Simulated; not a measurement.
## TiTe: equation of state with PBE

TiTe:

```
CELL_PARAMETERS angstrom
3.84200 0.00000 0.00000
-1.92100 3.32727 0.00000
0.00000 0.00000 6.40300
ATOMIC_POSITIONS crystal
Te 0.66667 0.33333 0.75000
Te 0.33333 0.66667 0.25000
Ti 0.00000 0.00000 0.50000
Ti 0.00000 0.00000 0.00000
```

| Item | Value |
| --- | --- |
| Program | unnamed code |
| Task | equation of state |
| Functional | PBE |
| Potentials or basis | built-in PAW |
| Cutoff | 420 eV |
| Density cutoff | 1680 eV |
| k mesh | 8 × 8 × 4 |
| Occupations | fermi-dirac, width 0.05 eV |
| Spin | no spin polarisation |

The equilibrium volume is 22.13 Å³/atom (rough: see the caveat) and the bulk modulus at fixed shape and positions is 85 GPa (rough).

Energy against volume, from the lowest point:
```
volume (Å³/atom)  energy (meV/atom)
          19.235             126.85
          19.644              89.36
          20.054              59.30
          20.463              35.96
          20.872              18.67
          21.281               6.87
          21.691               0.00
```

All runs of the series together: 17 s on 2 threads of Arm Neoverse V1, with other jobs on the host.

Caveat: the minimum lies near or beyond the end of the volumes run; the cell was scaled at fixed shape and fractional positions, which overstates the stiffness of a crystal with free parameters, most of all of layers and chains. Spin-orbit coupling is left out, which matters for the levels of Te.
